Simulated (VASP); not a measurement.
The system is Cs2O.

```
CELL_PARAMETERS angstrom
2.12800 1.22860 6.33000
-2.12800 1.22860 6.33000
0.00000 -2.45720 6.33000
ATOMIC_POSITIONS crystal
Cs 0.74400 0.74400 0.74400
Cs 0.25600 0.25600 0.25600
O 0.00000 0.00000 0.00000
```

```yaml
Program: VASP 6.6.1
Task: single point
Functional: PBE
Potentials_or_basis: VASP PAW PBE potentials, release 64 (Cs_sv, O)
Cutoff: 520 eV
k_mesh: 7 × 7 × 7
Occupations: fermi-dirac, width 0.05 eV
Spin: no spin polarisation
```

On this cell: pressure 1.2 GPa; largest force 0.067 eV/Å; band gap on the k mesh 1.17 eV, indirect (least direct gap 1.75 eV).

The same run follows on a disturbed copy (atoms moved at random, drawn with an rms of 0.05 Å):

```
Cs O
1.0
     2.12800    1.22860    6.33000
    -2.12800    1.22860    6.33000
     0.00000   -2.45720    6.33000
Cs O
2 1
Direct
  0.74733 0.74358 0.73995
  0.25772 0.26719 0.24554
  0.99625 0.00829 0.99987
```

Task: What does the disturbed cell give?

Result: The energy moves by +1.5 meV/atom; pressure 1.3 GPa; largest force 0.177 eV/Å; band gap on the k mesh 1.14 eV, indirect (least direct gap 1.76 eV).

Forces on the atoms (eV/Å):
```
Cs  -0.038  0.005  0.173
Cs   0.006 -0.035 -0.084
O    0.032  0.030 -0.089
```

Stress tensor (GPa, compression positive):
```
 1.10 -0.01 -0.08
-0.01  1.10  0.07
-0.08  0.07  1.77
```

Caveats: spin-orbit coupling is left out, which moves the levels of the heavy elements; an odd mesh through Γ misses points on the zone boundary, where band edges often lie.

Cost: of two timed runs behind this (PBE single point; inputs of 3 atoms), the shorter took 4.6 min of wall time and the longer 14 min, on one MPI rank of Intel Xeon Platinum 8559C (Emerald Rapids). Launch command: `mpirun -np 1 vasp_std > vasp.out`. The hosts were shared, so the times are rough.
